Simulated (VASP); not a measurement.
The system is Zr.

```xyz
1
Lattice="-1.8100 1.8100 1.8100 1.8100 -1.8100 1.8100 1.8100 1.8100 -1.8100" Properties=species:S:1:pos:R:3 pbc="T T T"
Zr    0.0000    0.0000    0.0000
```

This isn't the form of Zr at room conditions, which is hcp.

| Quantity | Value |
| --- | --- |
| Program | VASP 6.6.1 |
| Task | relaxation of cell and atoms |
| Functional | PW91 |
| Potentials or basis | VASP PAW PBE potentials, release 64 (Zr_sv) |
| Cutoff | 600 eV |
| k mesh | 10 × 10 × 10 |
| Occupations | fermi-dirac, width 0.05 eV |
| Spin | no spin polarisation |

At the start: pressure -3.7 GPa; volume 23.72 Å³/atom.

**Question.** How do energy, volume and symmetry change on relaxing?

**Answer.** Over 3 steps the energy falls by 12.6 meV/atom and the volume is 22.66 Å³/atom (-4.4 %); space group Im-3m (No. 229, to 0.05 Å).

The path:
```tsv
step	energy change (eV)	largest force (eV/Å)	pressure (GPa)	volume (Å³)
1	0.0000	0.0000	-3.66	23.72
2	-0.0053	0.0000	3.20	21.91
3	-0.0126	0.0000	-0.02	22.66
```

Final structure:
```
CELL_PARAMETERS angstrom
-1.78277 1.78277 1.78277
1.78277 -1.78277 1.78277
1.78277 1.78277 -1.78277
ATOMIC_POSITIONS crystal
Zr 0.00000 0.00000 0.00000
```

Caveat: the PAW data sets were made with another functional, which shifts forces and pressure a little.

The PW91 cell relaxation behind this took 17 s (wall time) on one MPI rank of Intel Xeon 6975P-C (Granite Rapids). The command was `mpirun -np 1 vasp_std > vasp.out`. The host was shared with other jobs, which can slow a run.
